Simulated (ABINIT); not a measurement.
Crystal: SiC (Moissanite 3C).

```
CELL_PARAMETERS angstrom
0.00000 2.17900 2.17900
2.17900 0.00000 2.17900
2.17900 2.17900 0.00000
ATOMIC_POSITIONS crystal
Si 0.00000 0.00000 0.00000
C 0.75000 0.75000 0.75000
```

Program: ABINIT 10.8.3 (patched build). Alike in all runs: no spin polarisation; cell as given. Hardware: 4 MPI ranks on Arm Neoverse N1 (shared host).

Problem. Order these runs on this cell by their wall time, lowest first.
A. task single point; level PBE-EpsX; potentials or basis SPMS NC PBE v1.0; k mesh 8 × 8 × 8; cutoff (eV) 816; smearing fermi-dirac 0.05 eV; most SCF steps 60; thinning of the exchange mesh (fockdownsampling) 2 × 2 × 2; dielectric constant that sets the share 7.05388; mesh quality not flagged
B. task dielectric tensor; level PBE; potentials or basis PseudoDojo NC SR PBE v0.4.1 standard; k mesh 4 × 4 × 4, with 4 shifts; cutoff (eV) 844; smearing fixed; stop of the response cycle (tolvrs) 1e-09; acoustic sum rule (asr) 2; mesh quality coarse
C. task single point; level PBE; potentials or basis PseudoDojo NC SR PBE v0.4.1 standard; k mesh 8 × 8 × 8; cutoff (eV) 844; smearing fermi-dirac 0.05 eV; mesh quality not flagged

Solution. C (5 s), B (27 s), A (670 s).

Caveats: some runs use coarse meshes.
